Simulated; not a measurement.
# HCl: short molecular dynamics

Aim: for HCl, run short molecular dynamics at set temperatures.

Program: an electronic-structure code. Level of theory: DFT PBE+D3(BJ), scalar-relativistic, plane waves, PAW. These are calculated values, not measurements.

## 1. The structure to begin with

It takes space group Cmc2_1 (No. 36, orthorhombic). The conventional cell has a = 5.825 Å, b = 5.053 Å, c = 5.373 Å, α = 90.00°, β = 90.00°, γ = 90.00°. H (site symmetry m) is surrounded by 1 Cl at 1.25 Å. Cl (site symmetry m) is surrounded by 1 H at 1.25 Å.

As a file:

```cif
data_structure
_symmetry_space_group_name_H-M 'Cmc2_1'
_symmetry_Int_Tables_number 36
_cell_length_a 5.8250
_cell_length_b 5.0530
_cell_length_c 5.3730
_cell_angle_alpha 90.000
_cell_angle_beta 90.000
_cell_angle_gamma 90.000
_cell_volume 158.15
loop_
_atom_site_label
_atom_site_type_symbol
_atom_site_symmetry_multiplicity
_atom_site_Wyckoff_symbol
_atom_site_fract_x
_atom_site_fract_y
_atom_site_fract_z
_atom_site_occupancy
H1 H 4 a 0.50000 0.41900 0.17000 1
Cl1 Cl 4 a 0.50000 0.25000 0.00000 1
```

The structure comes from the Crystallography Open Database.

## 2. Quick check of gap, pressure and forces

Input file input.yaml:

```yaml
crystal:
  lattice:
    - [2.9125, -2.5265, 0.0]
    - [2.9125, 2.5265, 0.0]
    - [0.0, 0.0, 5.373]
  atoms:
    - { symbol: H, position: [0.919, 0.081, 0.83] }
    - { symbol: H, position: [0.081, 0.919, 0.33] }
    - { symbol: Cl, position: [0.75, 0.25, 0.0] }
    - { symbol: Cl, position: [0.25, 0.75, 0.5] }
basis:
  ecutwfc: 420
kpoints:
  mp_grid: { grid: [6, 6, 4] }
hamiltonian:
  xc: pbe
  dispersion: d3bj
scf:
  occupations: { method: gaussian, width: 0.1 }
output:
  forces: true
  stress: true
  eigenvalues: true
```

Started as:

```
> dft run input.yaml --threads 4 --pin off --max-ram 5120MiB --backend cpu --events-out ev --progress --plain --runs-dir out
```

The log of the run, shortened:

```text
[...]
SCF converged after 6 iterations
Free energy (F): -2192.954434 eV
[...]
E sigma→0 (E₀):  -2192.954434 eV
Fermi energy:    1.348886 eV
[...]
--- Forces (eV/Å), atoms counted from 1 ---
  atom   1  H      0.00000000    -1.18126283    -1.25499468
  atom   2  H     -0.00000000     1.18126283    -1.25499468
  atom   3  Cl    -0.00000000     1.12159637     1.25498592
  atom   4  Cl     0.00000000    -1.12159637     1.25498592
[...]
--- Stress (GPa, compression-positive) ---
        0.166382       0.000000      -0.000000
        0.000000       3.879342       0.000000
       -0.000000       0.000000       4.341817
  P = ⅓ Tr σ = 2.7958 GPa (27.958 kbar)
--- Band table (eV; the first three rows and the last of 39) ---
  k-point 0: bands = ["-15.9287", "-15.3494", "-6.4093", "-5.6353", "-2.1878", "-1.9845", "-1.9583", "-1.5677", "4.2655", "6.0301", "6.6504", "8.0237"]
[...]
```

Wall time 0.48 s (4 threads of an x86-64 CPU, shared host); peak memory 0.39 GiB.

No relaxation comes first: the listed cell is the starting point.

## 3. Reference: the perfect supercell

Input file input.yaml:

```yaml
crystal:
  lattice:
    - [0.0, 5.053, 5.373]
    - [0.0, 5.053, -5.373]
    - [-5.825, -5.053, 0.0]
  atoms:
    - { symbol: H, position: [0.4555, 0.6255, 1.0] }
    - { symbol: H, position: [0.4555, 0.6255, 0.5] }
    - { symbol: H, position: [0.9555, 0.1255, 0.0] }
    - { symbol: H, position: [0.9555, 0.1255, 0.5] }
    - { symbol: H, position: [0.6245, 0.2945, 0.0] }
    - { symbol: H, position: [0.6245, 0.2945, 0.5] }
    - { symbol: H, position: [0.1245, 0.7945, 1.0] }
    - { symbol: H, position: [0.1245, 0.7945, 0.5] }
    - { symbol: Cl, position: [0.125, 0.125, 0.0] }
    - { symbol: Cl, position: [0.125, 0.125, 0.5] }
    - { symbol: Cl, position: [0.625, 0.625, 0.0] }
    - { symbol: Cl, position: [0.625, 0.625, 0.5] }
    - { symbol: Cl, position: [0.625, 0.125, 0.0] }
    - { symbol: Cl, position: [0.625, 0.125, 0.5] }
    - { symbol: Cl, position: [0.125, 0.625, 0.0] }
    - { symbol: Cl, position: [0.125, 0.625, 0.5] }
  symmetry: { detect: false }
basis:
  ecutwfc: 420
kpoints:
  mp_grid: { grid: [2, 2, 2], shift: [0.5, 0.5, 0.5] }
hamiltonian:
  xc: pbe
  dispersion: d3bj
scf:
  occupations: { method: gaussian, width: 0.1 }
output:
  forces: true
  stress: true
  eigenvalues: true
```

Started as:

```
> dft run input.yaml --threads 4 --pin off --max-ram 5120MiB --backend cpu --events-out ev --progress --plain --runs-dir out
```

The log of the run, shortened:

```text
Warning: RAYON_NUM_THREADS=4 ignored (pool sized by the plan → 4); use --threads N
[...]
Pseudopotentials: kind: paw
Pseudopotential: H, paw, valence charge 1, recommended cutoff 420 eV (normal), H.paw
Pseudopotential: Cl, paw, valence charge 7, recommended cutoff 420 eV (normal), Cl.paw
Functional definition: PBE
[...]
Crystal: 16 atoms, lattice volume = 316.295 Å³
Basis set: ecut = 420 eV, 6167 PW (Γ), exchange–correlation on 100×100×108 points (8 copies of the dense FFT grid, shifted against one another)
Bands: 48, of which v1, the nominal top of the filled ones, is band 32 counted from 1 (31 counted from 0)
Symmetry: 1 space group operations
k-points: 4 of 8 (time reversal used)
[...]
SCF iter   1: F=—  HF=-8771.835036 eV  |F-HF|=—  |Δ(HF+E_count)|=         —  Δρ=1.35e-3  dr2=2.31e-3  ethr=1.77e-3  ⟨swp⟩=8.5  Hψ=981  notcnv=0
[...]
SCF iter   6: F=-8771.830014 eV  HF=-8771.830014 eV  |F-HF|=2.34e-8  |Δ(HF+E_count)|=   2.35e-7  Δρ=2.19e-6  dr2=1.39e-8  ethr=1.56e-10  ⟨swp⟩=7.0  Hψ=701  notcnv=0
[...]
SCF converged after 6 iterations
Free energy (F): -8771.830014 eV
[...]
E sigma→0 (E₀):  -8771.830014 eV
Fermi energy:    1.655666 eV
[...]
--- Forces (eV/Å), atoms counted from 1 ---
  atom   1  H     -0.00000015    -1.18574081    -1.26009986
  atom   2  H     -0.00000021    -1.18574265    -1.26010170
  atom   3  H      0.00000017    -1.18574096    -1.26009958
  atom   4  H     -0.00000007    -1.18574103    -1.26009969
  atom   5  H      0.00000008     1.18574471    -1.26010344
  atom   6  H      0.00000016     1.18574432    -1.26010248
  atom   7  H      0.00000014     1.18574401    -1.26010267
  atom   8  H     -0.00000002     1.18574389    -1.26010296
[...]
--- Stress (GPa, compression-positive) ---
        0.163691       0.000000      -0.000000
        0.000000       3.836803      -0.000003
       -0.000000      -0.000003       4.310202
  P = ⅓ Tr σ = 2.7702 GPa (27.702 kbar)
--- Band table (eV) ---
[...]
```

Wall time 0.71 s (4 threads of an x86-64 CPU, shared host); peak memory 0.6 GiB.

## 4. Molecular dynamics, 2600 K

30 steps of 2 fs with no thermostat (constant energy), velocities drawn for 2600 K, at 1.10 times the reference volume.

Changes to input.yaml since step 3:

```diff
@@ -2,5 +2,5 @@
   lattice:
-    - [0.0, 5.053, 5.373]
-    - [0.0, 5.053, -5.373]
-    - [-5.825, -5.053, 0.0]
+    - [0.0, 5.2161114234, 5.5464410603]
+    - [0.0, 5.2161114234, -5.5464410603]
+    - [-6.0130316725, -5.2161114234, 0.0]
   atoms:
@@ -22,3 +22,2 @@
     - { symbol: Cl, position: [0.125, 0.625, 0.5] }
-  symmetry: { detect: false }
 basis:
@@ -31,3 +30,5 @@
 scf:
-  occupations: { method: gaussian, width: 0.1 }
+  occupations: { method: fermi_dirac, width: 0.2241 }
+  lower_state_search: "off"
+  convergence: { dr2_threshold: 1.0e-07 }
 output:
@@ -35,2 +36,8 @@
   stress: true
-  eigenvalues: true
+md:
+  timestep: 2.0
+  n_steps: 30
+  ensemble: nve
+  temperature: 2600.0
+  initial_velocities: maxwell_boltzmann
+  seed: 35837
```

Started as:

```
> dft run input.yaml --threads 4 --pin off --max-ram 5120MiB --backend cpu --events-out ev --progress --plain --runs-dir out
```

The log of the run, shortened:

```text
Warning: md: disabling space-group detection — thermal motion breaks the input geometry's symmetry, so no spatial operation reduces the k-mesh or symmetrises the density; time reversal is kept, so that k and −k are solved as one point where they differ and the mesh holds both, and exact [...]
Warning: output.stress: scf.convergence.dr2_threshold = 1e-7 eV (the SCF's general default) is looser than the 1.6e-9 eV advised for a printed stress (1e-10 eV for each atom of the cell: 16). What an SCF threshold leaves in a stress goes as its square root, and in the free energy as the [...]
Warning: RAYON_NUM_THREADS=4 ignored (pool sized by the plan → 4); use --threads N
band count auto-derived: 52, from the close of a first SCF at 48 (N_el = 64.0; filled up to band 32; 48 by the electrons, moments and atoms)
[...]
Pseudopotentials: kind: paw
Pseudopotential: H, paw, valence charge 1, recommended cutoff 420 eV (normal), H.paw
Pseudopotential: Cl, paw, valence charge 7, recommended cutoff 420 eV (normal), Cl.paw
Functional definition: PBE
[...]
Crystal: 16 atoms, lattice volume = 347.924 Å³
Basis set: ecut = 420 eV, 6819 PW (Γ), exchange–correlation on 108×108×108 points (8 copies of the dense FFT grid, shifted against one another)
Bands: 48, of which v1, the nominal top of the filled ones, is band 32 counted from 1 (31 counted from 0)
Symmetry: 1 space group operations
k-points: 4 of 8 (time reversal used)
[...]
SCF iter   1: F=—  HF=-8772.082778 eV  |F-HF|=—  |Δ(HF+E_count)|=         —  Δρ=1.16e-3  dr2=2.01e-3  ethr=1.77e-3  ⟨swp⟩=8.2  Hψ=939  notcnv=0
[...]
SCF 1, on 48 bands, converged in 6 iterations: F = -8772.081375 eV; the run's SCF on all bands comes behind
Bands: 52, of which v1, the nominal top of the filled ones, is band 32 counted from 1 (31 counted from 0)
[...]
NSCF: frozen V_eff on 4 k-points
md step     0: t =     0.00 fs  T =  2600.0 K  F+E_penalty+E_count = -8772.08137465 eV  E_kin = 5.041140 eV  conserved = -8767.04023469 eV  P_inst = 1.6332 GPa  (9 SCF iters)
[...]
md step     1: t =     2.00 fs  T =  2072.0 K  F+E_penalty+E_count = -8770.55950959 eV  E_kin = 4.017376 eV  conserved = -8766.54213352 eV  P_inst = 1.2896 GPa  (7 SCF iters, 5 dispersion substeps)
[...]
SCF iter   7: F=-8770.508266 eV  HF=-8770.508266 eV  |F-HF|=2.54e-8  |Δ(HF+E_count)|=   3.71e-7  Δρ=4.05e-6  dr2=7.25e-8  ethr=1.56e-10  ⟨swp⟩=5.0  Hψ=696  notcnv=0
[...]
```

## 5. More of the same log: dynamics (nve) at 2600 K, volume x 1.1

Output, continued, shortened:

```text
md step     2: t =     4.00 fs  T =  1914.3 K  F+E_penalty+E_count = -8770.50826557 eV  E_kin = 3.711623 eV  conserved = -8766.79664253 eV  P_inst = -1.7347 GPa  (7 SCF iters, 5 dispersion substeps)
[...]
md step     9: t =    18.00 fs  T =  1606.2 K  F+E_penalty+E_count = -8769.90057873 eV  E_kin = 3.114236 eV  conserved = -8766.78634284 eV  P_inst = -3.1438 GPa  (7 SCF iters, 5 dispersion substeps)
[...]
md step    16: t =    32.00 fs  T =  1457.4 K  F+E_penalty+E_count = -8769.69932002 eV  E_kin = 2.825668 eV  conserved = -8766.87365226 eV  P_inst = -0.9954 GPa  (7 SCF iters, 5 dispersion substeps)
[...]
md step    23: t =    46.00 fs  T =  1210.0 K  F+E_penalty+E_count = -8769.11972657 eV  E_kin = 2.346083 eV  conserved = -8766.77364372 eV  P_inst = 3.3597 GPa  (7 SCF iters, 5 dispersion substeps)
[...]
Entropy (-TS):   -0.000231 eV (-0.014 meV/atom)
Fermi energy:    0.826811 eV
[...]
--- Forces (eV/Å), atoms counted from 1 ---
  atom   1  H     -0.19053879     0.80120063     0.26344198
  atom   2  H     -0.07723172     1.16496290     0.43567274
  atom   3  H      0.34871659    -2.37627888     1.50226537
  atom   4  H      1.89135498    -2.00758210    -0.04327619
  atom   5  H      0.57733167    -0.34617279     0.00799673
  atom   6  H      5.01156597    -5.71204779     1.25228119
  atom   7  H     -0.91498916    -0.33166163     0.11871882
  atom   8  H      1.10341106    -1.40903008     0.23586905
[...]
--- Stress (GPa, compression-positive) ---
        2.823802      -2.599134       0.237129
       -2.599134       5.227834      -0.399420
        0.237129      -0.399420       1.542083
  P = ⅓ Tr σ = 3.1979 GPa (31.979 kbar)
--- Band table (eV) ---
[...]
--- MD trajectory: 30 steps, t = 0.0 → 60.0 fs ---
  final state: T = 1412.2 K   F+E_penalty+E_count = -8769.41630753 eV   E_kin = 2.738122 eV
  conserved energy: peak-to-peak 5.048e-1 eV (3.155e-2 eV/atom) over 60.0 fs
```

It took 28 s on 4 threads of an x86-64 CPU, shared host; peak memory 0.72 GiB.

## 6. Traces and frames

Step by step (energy changes from step 0; pressure with its kinetic part):

| time (fs) | T (K) | potential (meV/atom) | conserved (meV/atom) | pressure (GPa) |
| --- | --- | --- | --- | --- |
| 0.0 | 2600 | 0.0 | 0.00 | 1.6 |
| 2.0 | 2072 | 95.1 | 31.13 | 1.3 |
| 4.0 | 1914 | 98.3 | 15.22 | -1.7 |
| 6.0 | 1920 | 103.1 | 20.79 | -3.6 |
| 8.0 | 1992 | 88.0 | 14.33 | -2.2 |
| 10.0 | 1788 | 121.7 | 23.35 | 2.1 |
| 12.0 | 2095 | 61.1 | -0.07 | 3.3 |
| 14.0 | 1814 | 118.0 | 22.80 | 2.7 |
| 16.0 | 1613 | 128.5 | 8.93 | -0.9 |
| 18.0 | 1606 | 136.3 | 15.87 | -3.1 |
| 20.0 | 1672 | 122.8 | 10.26 | -1.7 |
| 22.0 | 1584 | 139.6 | 16.46 | 2.5 |
| 24.0 | 1846 | 90.9 | -0.42 | 3.8 |
| 26.0 | 1634 | 134.9 | 17.86 | 2.8 |
| 28.0 | 1480 | 144.6 | 8.93 | -0.8 |
| 30.0 | 1453 | 153.2 | 14.23 | -2.7 |
| 32.0 | 1457 | 148.9 | 10.41 | -1.0 |
| 34.0 | 1436 | 156.6 | 15.57 | 2.7 |
| 36.0 | 1597 | 126.9 | 5.32 | 4.0 |
| 38.0 | 1354 | 167.9 | 16.93 | 3.0 |
| 40.0 | 1244 | 175.1 | 10.84 | -0.4 |
| 42.0 | 1239 | 179.8 | 14.86 | -1.9 |
| 44.0 | 1204 | 181.3 | 12.15 | 0.0 |
| 46.0 | 1210 | 185.1 | 16.66 | 3.4 |
| 48.0 | 1393 | 158.2 | 11.92 | 4.2 |
| 50.0 | 1209 | 192.4 | 23.85 | 2.7 |
| 52.0 | 1138 | 195.0 | 17.82 | -0.5 |
| 54.0 | 1164 | 194.7 | 20.77 | -1.6 |
| 56.0 | 1107 | 200.0 | 19.06 | 0.7 |
| 58.0 | 1208 | 189.2 | 20.47 | 3.6 |
| 60.0 | 1412 | 166.6 | 22.63 | 4.1 |

Frames as positions (Å) and forces (eV/Å):

```xyz
16
Lattice="0.000 5.216 5.546 0.000 5.216 -5.546 -6.013 -5.216 0.000" Properties=species:S:1:pos:R:3:forces:R:3 pbc="T T T" time_fs=40.0 T_K=1244
H    -5.668    0.312   -0.651    0.918   -3.343   -1.815
H    -3.206    4.930   -0.792   -0.068    0.291   -0.132
H     1.106    5.505    5.499   -0.411    0.170    0.050
H    -2.449    2.956    5.527   -0.574    1.037   -0.384
H    -0.210    5.506    2.496    0.976   -2.954    0.619
H    -2.435    0.729    3.651   -1.982    1.448   -2.142
H    -4.832   -1.577   -3.449   -2.347   -0.622    1.786
H    -3.138    2.739   -3.389    0.296   -1.427    1.330
Cl    0.245    1.266    0.032    0.143   -0.263    0.350
Cl   -3.133   -1.138   -0.275    0.747   -1.017    0.441
Cl    0.054    6.544   -0.094   -1.079    3.261    1.717
Cl   -3.235    3.746   -0.303    0.018    0.007    0.860
Cl    0.256    4.141    2.780   -1.328    2.678   -0.683
Cl   -3.501    1.311    2.813    2.841   -1.272    1.900
Cl    0.047    3.275   -2.600    2.250    1.117   -2.042
Cl   -2.852    1.712   -2.505   -0.401    0.889   -1.856
16
Lattice="0.000 5.216 5.546 0.000 5.216 -5.546 -6.013 -5.216 0.000" Properties=species:S:1:pos:R:3:forces:R:3 pbc="T T T" time_fs=60.0 T_K=1412
H    -5.821    0.086   -0.609   -0.191    0.801    0.263
H    -3.404    4.925    0.030   -0.077    1.165    0.436
H     0.597    5.427    6.258    0.349   -2.376    1.502
H    -2.310    3.288    5.183    1.891   -2.008   -0.043
H    -0.641    5.070    2.508    0.577   -0.346    0.008
H    -2.903    0.461    3.049    5.012   -5.712    1.252
H    -4.702   -1.706   -2.603   -0.915   -0.332    0.119
H    -3.610    2.886   -2.781    1.103   -1.409    0.236
Cl    0.369    1.230    0.093   -0.587    2.306   -1.088
Cl   -3.170   -1.066   -0.384   -1.742    2.011    0.086
Cl    0.066    6.544   -0.156   -0.019   -0.919   -0.374
Cl   -3.344    3.742   -0.394    0.256   -0.542    0.374
Cl    0.347    4.245    2.778   -1.169   -0.138   -0.118
Cl   -3.622    1.309    2.853   -3.843    5.626   -1.437
Cl    0.070    3.020   -2.555    0.542    1.267   -0.204
Cl   -2.778    1.853   -2.448   -1.188    0.605   -1.012
```

Pair distribution functions g(r) over the second half, up to half the cell's height:

| r (Å) | Cl-H | H-H | Cl-Cl |
| --- | --- | --- | --- |
| 1.05 | 0.0 | 0.0 | 0.0 |
| 1.15 | 3.7 | 0.0 | 0.0 |
| 1.25 | 5.5 | 0.0 | 0.0 |
| 1.35 | 5.8 | 0.0 | 0.0 |
| 1.45 | 4.6 | 0.0 | 0.0 |
| 1.55 | 0.3 | 0.5 | 0.0 |
| 1.65 | 0.0 | 0.2 | 0.0 |
| 1.75 | 0.0 | 0.2 | 0.0 |
| 1.85 | 0.0 | 0.8 | 0.0 |
| 1.95 | 0.0 | 1.6 | 0.0 |
| 2.05 | 0.0 | 0.9 | 0.0 |
| 2.15 | 0.0 | 0.2 | 0.0 |
| 2.25 | 0.1 | 0.8 | 0.0 |
| 2.35 | 0.2 | 0.0 | 0.0 |
| 2.45 | 0.5 | 0.2 | 0.0 |
| 2.55 | 0.7 | 0.1 | 0.0 |
| 2.65 | 0.7 | 0.2 | 0.0 |
| 2.75 | 0.8 | 0.4 | 0.0 |
| 2.85 | 1.4 | 0.9 | 0.4 |
| 2.95 | 1.4 | 0.9 | 0.6 |

(Continued in part 2 of 2.)
